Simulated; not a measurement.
**KScO2: tests of the settings**

The task, for KScO2: see how the occupation rule and width moves the results.

Program: an electronic-structure code. Level of theory: DFT PBE, scalar-relativistic, plane waves, PAW. These are calculated values, not measurements.

1 further run of the same task is left out (set aside as unsound or not needed).

## 1. Starting point

The structure is trigonal, space group R-3m (No. 166). The conventional cell has a = 3.221 Å, b = 3.221 Å, c = 18.323 Å, α = 90.00°, β = 90.00°, γ = 120.00°. Around K (site symmetry -3m) lie 6 O at 2.70 Å. Sc (site symmetry -3m) is surrounded by 6 O at 2.16 Å. O (site symmetry 3m) is surrounded by 3 Sc at 2.16 Å and 3 K at 2.70 Å.

As a file:

```
CELL_PARAMETERS angstrom
1.61061 0.92989 6.10781
-1.61061 0.92989 6.10781
0.00000 -1.85978 6.10781
ATOMIC_POSITIONS crystal
K 0.00000 0.00000 0.00000
Sc 0.50000 0.50000 0.50000
O 0.77383 0.77383 0.77383
O 0.22617 0.22617 0.22617
```

The structure comes from the Materials Project (structure only); it is used as listed.

## 2. The base run, which the others are set against

Contents of input.yaml:

```yaml
crystal:
  lattice:
    - [1.6106128469, 0.9298877607, 6.107812312]
    - [-1.6106128469, 0.9298877607, 6.107812312]
    - [0.0, -1.8597755215, 6.107812312]
  atoms:
    - { symbol: K, position: [0.0, 0.0, 0.0] }
    - { symbol: Sc, position: [0.5, 0.5, 0.5] }
    - { symbol: O, position: [0.77382971, 0.77382971, 0.77382971] }
    - { symbol: O, position: [0.22617029, 0.22617029, 0.22617029] }
basis:
  ecutwfc: 420
kpoints:
  mp_grid: { grid: [9, 9, 9] }
hamiltonian:
  xc: pbe
scf:
  occupations: { method: gaussian, width: 0.02 }
output:
  forces: true
  stress: true
  eigenvalues: true
  populations: true
```

Its results, from an earlier run: -1203.6269 eV/atom at zero smearing, pressure 2.03 GPa, largest force 0.020 eV/Å, gap on the mesh 3.72 eV, in 6 SCF cycles and 7.2 s.

## 3. Occupation rule and width: Gaussian 0.38 eV

input.yaml, as its differences from that of step 2:

```diff
@@ -17,3 +17,3 @@
 scf:
-  occupations: { method: gaussian, width: 0.02 }
+  occupations: { method: gaussian, width: 0.38 }
 output:
@@ -22,2 +22 @@
   eigenvalues: true
-  populations: true
```

Standard output:

```text
Warning: RAYON_NUM_THREADS=2 ignored (pool sized by the plan → 2); use --threads N
basis.fft_grid_basis auto: the FFT boxes are laid along the combinations [[1, 0, -1], [0, 1, -1], [0, 0, 1]] of the cell's own vectors, 3.221, 3.221 and 6.385 Å long. The dense box has 24×24×45 points. Along the cell's own vectors, as sized, it would have 45×45×45, 3.52 times as many. Of the 12 symmetry operations that the crystal satisfies within crystal.symmetry.tolerance (time reversal apart; of a slab, those that keep its plane) the dense box along the cell's own vectors carries 12, and the one as laid loses 8 of those. basis.fft_grid_basis: typed keeps the cell's own vectors: state it where this run's energies or levels are differenced outside the engine with another run's, or held beside a run that keeps those vectors.
Engine: dft, aarch64-unknown-linux-gnu
Pseudopotentials: kind: paw
Pseudopotential: K, paw, valence charge 9, recommended cutoff 420 eV (normal), K.paw
Pseudopotential: Sc, paw, valence charge 11, recommended cutoff 420 eV (normal), Sc.paw
Pseudopotential: O, paw, valence charge 6, recommended cutoff 420 eV (normal), O.paw
Functional definition: PBE
  parameter kappa = 0.804
  parameter beta = 0.06672455060314922
  exchange = pbe_x(kappa = kappa, mu = beta*pi^2/3)
  correlation = pbe_c(beta = beta)
Crystal: 4 atoms, lattice volume = 54.886 Å³
Basis set: ecut = 420 eV, 1071 PW (Γ), FFT grids on a1−a3, a2−a3, a3, exchange–correlation on 48×48×90 points (8 copies of the dense FFT grid, shifted against one another)
Bands: 20, of which v1, the nominal top of the filled ones, is band 16 counted from 1 (15 counted from 0)
Symmetry: 12 space group operations
Space group: R-3m (ITA 166), of the structure as read, at distance tolerance 3.8e-5 Å
k-points: 85 of 729
Non-local potential: K, projectors of the file, l = 0: 3, l = 1: 2, l = 2: 2
Non-local potential: Sc, projectors of the file, l = 0: 3, l = 1: 2, l = 2: 3, l = 3: 1
Non-local potential: O, projectors of the file, l = 0: 2, l = 1: 2, l = 2: 1
PAW form: soft (Blöchl's): semilocal exchange-correlation on the pseudo side does not see the compensation charge
PAW one-centre angular grid: K, 110 points (default); XC on 64 Gauss nodes
PAW one-centre angular grid: Sc, 590 points (default); XC on 64 Gauss nodes
PAW one-centre angular grid: O, 110 points (default); XC on 64 Gauss nodes
Initial density: superposition of atomic densities (neutral atoms: chi_scale 0, normalization atom), corrected by the library's trained network
Initial wavefunctions: pseudopotential atomic-orbital guess
Functional: x = pbe(κ = 0.804, μ = 0.2195149727645171), c = pbe(β = 0.06672455060314922)
SCF iter   1: F=—  HF=-4814.508144 eV  |F-HF|=—  |Δ(HF+E_count)|=         —  Δρ=1.37e-3  dr2=6.17e-4  ethr=1.77e-3  ⟨swp⟩=4.9  Hψ=8028  notcnv=0
preconditioner: auto → none  [insulator: Δε(μ)=3.706 eV  Ē_g=16.526 eV  σ=0.380 eV  W_gap=1.00  n_scr=16 (ndim 8)  ℏωp=26.5 eV  f_vac=0.018  D(μ)=0.00/eV (n_scr^D=0)  ε∞_Penn≈3.6]
SCF iter   2: F=—  HF=-4814.507652 eV  |F-HF|=—  |Δ(HF+E_count)|=   4.92e-4  Δρ=7.74e-4  dr2=2.79e-4  ethr=1.93e-6  ⟨swp⟩=2.0  Hψ=3653  notcnv=0
SCF iter   3: F=—  HF=-4814.507683 eV  |F-HF|=—  |Δ(HF+E_count)|=   3.12e-5  Δρ=4.68e-4  dr2=9.50e-5  ethr=8.71e-7  ⟨swp⟩=2.0  Hψ=2632  notcnv=0
SCF iter   4: F=—  HF=-4814.507727 eV  |F-HF|=—  |Δ(HF+E_count)|=   4.40e-5  Δρ=1.09e-4  dr2=5.92e-6  ethr=2.97e-7  ⟨swp⟩=2.0  Hψ=2210  notcnv=0
SCF iter   5: F=—  HF=-4814.507732 eV  |F-HF|=—  |Δ(HF+E_count)|=   5.05e-6  Δρ=3.95e-5  dr2=3.27e-7  ethr=1.85e-8  ⟨swp⟩=2.1  Hψ=2324  notcnv=0
SCF iter   6: F=-4814.507734 eV  HF=-4814.507733 eV  |F-HF|=2.00e-7  |Δ(HF+E_count)|=   1.35e-6  Δρ=1.33e-5  dr2=2.43e-8  ethr=3.13e-10  ⟨swp⟩=5.0  Hψ=7346  notcnv=0
SCF 1 converged in 6 iterations: F = -4814.507734 eV  dr2 = 2.43e-8
SCF converged after 6 iterations
Free energy (F): -4814.507734 eV
Harris-Foulkes:  -4814.507733 eV  (|F-HF|=2.00e-7)
Internal energy: -4814.507734 eV  (E = F + TS)
E sigma→0 (E₀):  -4814.507734 eV
Fermi energy:    9.610089 eV
--- Per-component energies (eV) ---
  E_band       = -209.844953
  E_kinetic    = 871.070951
  E_local      = -1981.910980  (includes V_loc(G=0)·N_el)
  E_nonlocal   = 186.968178
  E_hartree    = 708.023488
  E_xc         = -391.443525
  E_vxc        = -488.183863  (∫ρ·V_xc dr)
  E_paw        = -2051.885026  (= ΣΔE_a)
  E_vpaw       = -213.842177  (= ΣTr[D̂ρ^β])
  E_aug_tail   = 0.004931  (compensation charges beyond the density's cutoff)
  E_ewald      = -2155.335751
  E_smearing   = -0.000000  (= −TS)
  E_closure    = 0.000000  (closes the sum)
  Σ components = -4814.507734   (vs F -4814.507734, Δ=0.00e0)
--- Forces (eV/Å), atoms counted from 1 ---
  atom   1  K     -0.00000000     0.00000000     0.00000000
  atom   2  Sc     0.00000000     0.00000000     0.00000000
  atom   3  O     -0.00000000     0.00000000    -0.02013404
  atom   4  O      0.00000000    -0.00000000     0.02013404
  max |Σ_I F_I| component: 3.47e-18 eV/Å
--- Stress (GPa, compression-positive) ---
        2.107335       0.000000      -0.000000
        0.000000       2.107335       0.000000
       -0.000000       0.000000       1.866817
  P = ⅓ Tr σ = 2.0272 GPa (20.272 kbar)
--- Band table (eV; the first three rows and the last of 85) ---
  k-point 0: bands = ["-39.3492", "-20.9771", "-18.1509", "-17.7580", "-17.7580", "-8.3767", "-7.6540", "-3.9827", "-3.8326", "-3.8326", "4.8225", "5.8238", "5.8238", "7.5211", "7.7519", "7.7519", "12.4640", "12.6972", "12.6972", "13.1061"]
  k-point 1: bands = ["-39.3425", "-20.9487", "-18.1332", "-17.8256", "-17.7696", "-8.2810", "-7.6657", "-4.0131", "-3.9871", "-3.8696", "5.0015", "5.7513", "5.8919", "7.2843", "7.5539", "7.6192", "12.6310", "12.8848", "12.9040", "13.2162"]
  k-point 2: bands = ["-39.3256", "-20.8754", "-18.0910", "-17.9889", "-17.7988", "-8.0508", "-7.6996", "-4.3841", "-4.0386", "-3.9618", "5.3342", "5.6304", "6.0537", "6.4439", "7.3347", "7.5636", "12.4350", "13.3005", "13.3718", "13.6474"]
  k-point 84: bands = ["-39.3425", "-20.9510", "-18.1275", "-17.8259", "-17.7696", "-8.4573", "-7.4438", "-4.0730", "-3.9888", "-3.8698", "5.3454", "5.5855", "5.9220", "7.1463", "7.3558", "7.5661", "12.5411", "12.9088", "13.1757", "13.4167"]
```

Wall time 5.7 s (2 threads of an Arm CPU, shared host); peak memory 0.38 GiB.

This run gives -1203.6269 eV/atom at zero smearing, pressure 2.03 GPa, largest force 0.020 eV/Å and a gap of 3.72 eV on the mesh.

## 4. Occupation rule and width: Gaussian 1.5 eV

input.yaml, as its differences from that of step 3:

```diff
@@ -17,3 +17,3 @@
 scf:
-  occupations: { method: gaussian, width: 0.38 }
+  occupations: { method: gaussian, width: 1.5 }
 output:
```

Standard output:

```text
[... 37 lines left out ...]
SCF 1 converged in 7 iterations: F = -4814.529861 eV  dr2 = 7.54e-9
SCF converged after 7 iterations
Free energy (F): -4814.529861 eV
Harris-Foulkes:  -4814.529861 eV  (|F-HF|=2.95e-10)
Internal energy: -4814.364401 eV  (E = F + TS)
E sigma→0 (E₀):  -4814.447131 eV
Entropy (-TS):   -0.165460 eV (-41.365 meV/atom)
Fermi energy:    9.846920 eV
--- Per-component energies (eV) ---
  E_band       = -209.627222
  E_kinetic    = 871.143370
  E_local      = -1982.145560  (includes V_loc(G=0)·N_el)
  E_nonlocal   = 187.187691
  E_hartree    = 708.120913
  E_xc         = -391.393239
  E_vxc        = -488.119104  (∫ρ·V_xc dr)
  E_paw        = -2051.946754  (= ΣΔE_a)
  E_vpaw       = -213.937599  (= ΣTr[D̂ρ^β])
  E_aug_tail   = 0.004929  (compensation charges beyond the density's cutoff)
  E_ewald      = -2155.335751
  E_smearing   = -0.165460  (= −TS)
  E_closure    = -0.000000  (closes the sum)
  Σ components = -4814.529861   (vs F -4814.529861, Δ=0.00e0)
--- Forces (eV/Å), atoms counted from 1 ---
  atom   1  K     -0.00000000    -0.00000000     0.00000000
  atom   2  Sc     0.00000000     0.00000000    -0.00000000
  atom   3  O     -0.00000000     0.00000000    -0.04804248
  atom   4  O      0.00000000    -0.00000000     0.04804248
  max |Σ_I F_I| component: 1.81e-19 eV/Å
--- Stress (GPa, compression-positive) ---
        2.428859       0.000000      -0.000000
        0.000000       2.428859       0.000000
       -0.000000       0.000000       2.029901
  P = ⅓ Tr σ = 2.2959 GPa (22.959 kbar)
--- Band table (eV; the first three rows and the last of 85) ---
  k-point 0: bands = ["-39.3032", "-20.9752", "-18.1060", "-17.7172", "-17.7172", "-8.3983", "-7.6734", "-3.9850", "-3.8299", "-3.8299", "4.8088", "5.8116", "5.8116", "7.4984", "7.7298", "7.7298", "12.4578", "12.7257", "12.7257", "13.1268", "15.2005", "15.3164", "15.3164", "16.8896"]
  k-point 1: bands = ["-39.2965", "-20.9467", "-18.0882", "-17.7853", "-17.7288", "-8.3024", "-7.6856", "-4.0136", "-3.9862", "-3.8670", "4.9874", "5.7389", "5.8794", "7.2646", "7.5313", "7.5983", "12.6565", "12.8983", "12.9128", "13.2385", "15.0198", "15.3517", "15.4641", "16.3768"]
  k-point 2: bands = ["-39.2794", "-20.8734", "-18.0457", "-17.9494", "-17.7581", "-8.0717", "-7.7203", "-4.3821", "-4.0399", "-3.9592", "5.3196", "5.6168", "6.0406", "6.4278", "7.3155", "7.5413", "12.4572", "13.3287", "13.3933", "13.6485", "14.9425", "15.4207", "15.4413", "16.5113"]
  k-point 84: bands = ["-39.2965", "-20.9490", "-18.0824", "-17.7856", "-17.7288", "-8.4777", "-7.4653", "-4.0742", "-3.9864", "-3.8672", "5.3307", "5.5728", "5.9096", "7.1262", "7.3360", "7.5453", "12.5631", "12.9373", "13.1952", "13.4159", "14.9643", "15.5069", "15.8624", "16.4815"]
```

Wall time 6.2 s (2 threads of an Arm CPU, shared host); peak memory 0.38 GiB.

This run gives -1203.6118 eV/atom at zero smearing, pressure 2.30 GPa, largest force 0.048 eV/Å and a gap of 3.75 eV on the mesh.

## 5. Occupation rule and width set to Fermi–Dirac 0.2 eV

input.yaml, as its differences from that of step 4:

```diff
@@ -17,3 +17,3 @@
 scf:
-  occupations: { method: gaussian, width: 1.5 }
+  occupations: { method: fermi_dirac, width: 0.2 }
 output:
```

Standard output:

```text
[... 36 lines left out ...]
SCF 1 converged in 6 iterations: F = -4814.507743 eV  dr2 = 5.99e-8
SCF converged after 6 iterations
Free energy (F): -4814.507743 eV
Harris-Foulkes:  -4814.507743 eV  (|F-HF|=3.03e-7)
Internal energy: -4814.507633 eV  (E = F + TS)
E sigma→0 (E₀):  -4814.507688 eV
Entropy (-TS):   -0.000110 eV (-0.028 meV/atom)
Fermi energy:    9.744910 eV
--- Per-component energies (eV) ---
  E_band       = -209.845943
  E_kinetic    = 871.071126
  E_local      = -1981.913796  (includes V_loc(G=0)·N_el)
  E_nonlocal   = 186.968668
  E_hartree    = 708.025860
  E_xc         = -391.443479
  E_vxc        = -488.183804  (∫ρ·V_xc dr)
  E_paw        = -2051.885192  (= ΣΔE_a)
  E_vpaw       = -213.842033  (= ΣTr[D̂ρ^β])
  E_aug_tail   = 0.004931  (compensation charges beyond the density's cutoff)
  E_ewald      = -2155.335751
  E_smearing   = -0.000110  (= −TS)
  E_closure    = -0.000000  (closes the sum)
  Σ components = -4814.507743   (vs F -4814.507743, Δ=0.00e0)
--- Forces (eV/Å), atoms counted from 1 ---
  atom   1  K     -0.00000000     0.00000000    -0.00000000
  atom   2  Sc     0.00000000    -0.00000000     0.00000000
  atom   3  O     -0.00000000     0.00000000    -0.02011850
  atom   4  O      0.00000000    -0.00000000     0.02011850
  max |Σ_I F_I| component: 4.55e-29 eV/Å
--- Stress (GPa, compression-positive) ---
        2.107206       0.000000      -0.000000
        0.000000       2.107206       0.000000
       -0.000000       0.000000       1.866685
  P = ⅓ Tr σ = 2.0270 GPa (20.270 kbar)
--- Band table (eV; the first three rows and the last of 85) ---
  k-point 0: bands = ["-39.3494", "-20.9770", "-18.1510", "-17.7581", "-17.7581", "-8.3768", "-7.6541", "-3.9826", "-3.8324", "-3.8324", "4.8224", "5.8237", "5.8237", "7.5210", "7.7518", "7.7518", "12.4641", "12.6971", "12.6971", "13.1061", "15.2010"]
  k-point 1: bands = ["-39.3427", "-20.9485", "-18.1333", "-17.8258", "-17.7697", "-8.2811", "-7.6658", "-4.0130", "-3.9870", "-3.8694", "5.0015", "5.7512", "5.8918", "7.2842", "7.5539", "7.6192", "12.6309", "12.8846", "12.9041", "13.2161", "15.0028"]
  k-point 2: bands = ["-39.3257", "-20.8753", "-18.0911", "-17.9891", "-17.7989", "-8.0509", "-7.6997", "-4.3839", "-4.0385", "-3.9616", "5.3341", "5.6303", "6.0536", "6.4438", "7.3346", "7.5635", "12.4349", "13.3004", "13.3716", "13.6475", "14.9284"]
  k-point 84: bands = ["-39.3427", "-20.9508", "-18.1276", "-17.8261", "-17.7697", "-8.4574", "-7.4439", "-4.0729", "-3.9886", "-3.8696", "5.3453", "5.5854", "5.9219", "7.1463", "7.3557", "7.5660", "12.5410", "12.9087", "13.1756", "13.4168", "14.9499"]
```

It took 5.9 s on 2 threads of an Arm CPU, shared host; peak memory 0.38 GiB.

Read-out: -1203.6269 eV/atom at zero smearing, pressure 2.03 GPa, largest force 0.020 eV/Å and a gap of 3.72 eV on the mesh.

## 6. Occupation rule and width: Methfessel–Paxton 0.2 eV

input.yaml, as its differences from that of step 5:

```diff
@@ -17,3 +17,3 @@
 scf:
-  occupations: { method: fermi_dirac, width: 0.2 }
+  occupations: { method: methfessel_paxton, width: 0.2 }
 output:
```

Standard output:

```text
Warning: RAYON_NUM_THREADS=2 ignored (pool sized by the plan → 2); use --threads N
basis.fft_grid_basis auto: the FFT boxes are laid along the combinations [[1, 0, -1], [0, 1, -1], [0, 0, 1]] of the cell's own vectors, 3.221, 3.221 and 6.385 Å long. The dense box has 24×24×45 points. Along the cell's own vectors, as sized, it would have 45×45×45, 3.52 times as many. Of the 12 symmetry operations that the crystal satisfies within crystal.symmetry.tolerance (time reversal apart; of a slab, those that keep its plane) the dense box along the cell's own vectors carries 12, and the one as laid loses 8 of those. basis.fft_grid_basis: typed keeps the cell's own vectors: state it where this run's energies or levels are differenced outside the engine with another run's, or held beside a run that keeps those vectors.
[... 10 set-up lines as earlier in the session ...]
Crystal: 4 atoms, lattice volume = 54.886 Å³
Basis set: ecut = 420 eV, 1071 PW (Γ), FFT grids on a1−a3, a2−a3, a3, exchange–correlation on 48×48×90 points (8 copies of the dense FFT grid, shifted against one another)
Bands: 20, of which v1, the nominal top of the filled ones, is band 16 counted from 1 (15 counted from 0)
[... 2 set-up lines as earlier in the session ...]
k-points: 85 of 729
[... 10 set-up lines as earlier in the session ...]
SCF iter   1: F=—  HF=-4814.508144 eV  |F-HF|=—  |Δ(HF+E_count)|=         —  Δρ=1.37e-3  dr2=6.18e-4  ethr=1.77e-3  ⟨swp⟩=5.0  Hψ=8096  notcnv=0
preconditioner: auto → none  [insulator: Δε(μ)=3.706 eV  Ē_g=16.526 eV  σ=0.200 eV  W_gap=1.00  n_scr=16 (ndim 8)  ℏωp=26.5 eV  f_vac=0.018  D(μ)=-0.00/eV (n_scr^D=0)  ε∞_Penn≈3.6]
SCF iter   2: F=—  HF=-4814.507652 eV  |F-HF|=—  |Δ(HF+E_count)|=   4.92e-4  S|Δr|=    0.00e0  Δρ=7.75e-4  dr2=2.79e-4  ethr=1.93e-6  ⟨swp⟩=2.0  Hψ=3653  notcnv=0
SCF iter   3: F=—  HF=-4814.507684 eV  |F-HF|=—  |Δ(HF+E_count)|=   3.13e-5  S|Δr|=    0.00e0  Δρ=4.68e-4  dr2=9.49e-5  ethr=8.72e-7  ⟨swp⟩=2.0  Hψ=2632  notcnv=0
SCF iter   4: F=—  HF=-4814.507727 eV  |F-HF|=—  |Δ(HF+E_count)|=   4.34e-5  S|Δr|=    0.00e0  Δρ=1.10e-4  dr2=6.02e-6  ethr=2.97e-7  ⟨swp⟩=2.0  Hψ=2210  notcnv=0
SCF iter   5: F=—  HF=-4814.507732 eV  |F-HF|=—  |Δ(HF+E_count)|=   5.09e-6  S|Δr|=    0.00e0  Δρ=3.96e-5  dr2=3.33e-7  ethr=1.88e-8  ⟨swp⟩=2.1  Hψ=2345  notcnv=0
SCF iter   6: F=-4814.507734 eV  HF=-4814.507733 eV  |F-HF|=2.01e-7  |Δ(HF+E_count)|=   1.36e-6  S|Δr|=    0.00e0  Δρ=1.33e-5  dr2=2.44e-8  ethr=3.13e-10  ⟨swp⟩=5.0  Hψ=7363  notcnv=0
SCF 1 converged in 6 iterations: F = -4814.507734 eV  dr2 = 2.44e-8
SCF converged after 6 iterations
Stability not checked: this state was not tested for a lower state beside it, because cold or Methfessel-Paxton smearing, or corrected tetrahedra, fill the levels in a way that the test cannot read (fill_not_monotonic; see scf.lower_state_search)
Free energy (F): -4814.507734 eV
Harris-Foulkes:  -4814.507733 eV  (|F-HF|=2.01e-7)
Internal energy: -4814.507734 eV  (E = F + TS)
E sigma→0 (E₀):  -4814.507734 eV
Fermi energy:    9.607590 eV
Step filling:    the computed levels leave a gap of 3.7175 eV = 18.6 smearing widths at the electron count; against every level under it full and every level over it empty, smearing changes F+E_penalty+E_count by +2.39e-38 meV and its σ→0 estimate by -1.02e-36 meV
--- Per-component energies (eV) ---
  E_band       = -209.844958
  E_kinetic    = 871.070950
  E_local      = -1981.910991  (includes V_loc(G=0)·N_el)
  E_nonlocal   = 186.968180
  E_hartree    = 708.023498
  E_xc         = -391.443524
  E_vxc        = -488.183862  (∫ρ·V_xc dr)
  E_paw        = -2051.885027  (= ΣΔE_a)
  E_vpaw       = -213.842175  (= ΣTr[D̂ρ^β])
  E_aug_tail   = 0.004931  (compensation charges beyond the density's cutoff)
  E_ewald      = -2155.335751
  E_smearing   = 0.000000  (= −TS)
  E_closure    = -0.000000  (closes the sum)
  Σ components = -4814.507734   (vs F -4814.507734, Δ=0.00e0)
--- Forces (eV/Å), atoms counted from 1 ---
  atom   1  K     -0.00000000    -0.00000000     0.00000000
  atom   2  Sc     0.00000000     0.00000000    -0.00000000
  atom   3  O     -0.00000000     0.00000000    -0.02013392
  atom   4  O      0.00000000    -0.00000000     0.02013392
  max |Σ_I F_I| component: 3.47e-18 eV/Å
--- Stress (GPa, compression-positive) ---
        2.107334       0.000000      -0.000000
        0.000000       2.107334       0.000000
       -0.000000       0.000000       1.866816
  P = ⅓ Tr σ = 2.0272 GPa (20.272 kbar)
--- Band table (eV; the first three rows and the last of 85) ---
  k-point 0: bands = ["-39.3492", "-20.9771", "-18.1509", "-17.7580", "-17.7580", "-8.3767", "-7.6540", "-3.9827", "-3.8325", "-3.8325", "4.8225", "5.8238", "5.8238", "7.5211", "7.7519", "7.7519", "12.4640", "12.6972", "12.6972", "13.1061"]
  k-point 1: bands = ["-39.3425", "-20.9487", "-18.1332", "-17.8256", "-17.7696", "-8.2810", "-7.6657", "-4.0131", "-3.9871", "-3.8696", "5.0015", "5.7513", "5.8919", "7.2843", "7.5539", "7.6192", "12.6310", "12.8848", "12.9040", "13.2162"]
  k-point 2: bands = ["-39.3256", "-20.8754", "-18.0910", "-17.9889", "-17.7988", "-8.0508", "-7.6996", "-4.3841", "-4.0386", "-3.9618", "5.3342", "5.6304", "6.0537", "6.4439", "7.3347", "7.5636", "12.4350", "13.3005", "13.3717", "13.6474"]
  k-point 84: bands = ["-39.3425", "-20.9510", "-18.1275", "-17.8259", "-17.7696", "-8.4573", "-7.4438", "-4.0730", "-3.9888", "-3.8698", "5.3454", "5.5855", "5.9220", "7.1463", "7.3558", "7.5661", "12.5411", "12.9088", "13.1757", "13.4167"]
```

Wall time 5.6 s (2 threads of an Arm CPU, shared host); peak memory 0.37 GiB.

This run gives -1203.6269 eV/atom at zero smearing, pressure 2.03 GPa, largest force 0.020 eV/Å and a gap of 3.72 eV on the mesh.

(Part 1 of 2 ends here.)
